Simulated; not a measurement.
The system is CrBr2.

```
Br Cr
1.0
     3.74467   -1.83106    0.00000
     3.74467    1.83106    0.00000
    -0.72685    0.00000    6.46595
Br Cr
2 1
Cartesian
  2.0956 0.0000 4.9579
  4.6669 0.0000 1.5080
  0.0000 0.0000 0.0000
```

The cell is a database's computed one.

Base run:

```yaml
Program: an electronic-structure code
Functional: PBEsol
Potentials_or_basis: built-in PAW
Cutoff: 420 eV
Density_cutoff: 1680 eV
k_mesh: 8 × 8 × 4
Occupations: fermi-dirac, width 0.05 eV
Spin: collinear spin, ferromagnetic start
Starting_moments: "[0.0, 0.0, 3.0] μB"
Hubbard_terms: Cr d U = 3 eV
```

Its results: band gap on the k mesh 1.44 eV, indirect (least direct gap 1.67 eV); pressure -1.0 GPa; net moment 4.00 μB per cell; site moments Br -0.05; Cr +3.58 μB; largest force 0.148 eV/Å.

**Question.** After a change of settings the same cell gave: band gap on the k mesh 1.89 eV, indirect (least direct gap 2.11 eV); pressure -0.2 GPa; net moment 4.00 μB per cell; site moments Br -0.07; Cr +3.62 μB; largest force 0.089 eV/Å. Which change was it?
A. functional from PBEsol to r2SCAN; cutoff from 420 eV to 500 eV; density cutoff from 1680 eV to 2000 eV; hubbard terms from Cr d U = 3 eV to none; hubbard projectors from ortho-atomic (the default) to none
B. hubbard terms from Cr d U = 3 eV to Cr d U = 2 eV
C. hubbard terms from Cr d U = 3 eV to Cr d U = 5 eV
D. functional from PBEsol to LDA

**Answer.** C.

Caveats: the magnetic or orbital state may not be the lowest; this functional lacks dispersion, which binds the layers, so the pressure and a relaxed spacing across them are unreliable; the PAW data sets come from PBE, with cores solved anew for the run's functional, which leaves a small shift of forces and pressure; the density of states is complete only up to the lowest level of the last band computed.

Not every run made on this cell is shown here.

Time and hardware: 9 timed runs behind this (inputs of 3 atoms) took 6.5 s to 2 min of wall time each (median 20 s), on 2 threads of various Intel Xeon processors. For example: PBEsol single point, 6.5 s; LDA+U band structure, 14 s; r2SCAN band structure, 20 s. Launch command of the longest: `dft run input.yaml --threads 2 --pin off --max-ram 5632MiB --backend cpu --events-out ev --progress --plain --runs-dir out`. This isn't a like-for-like benchmark. The hosts were shared with other jobs. The program was a development build.
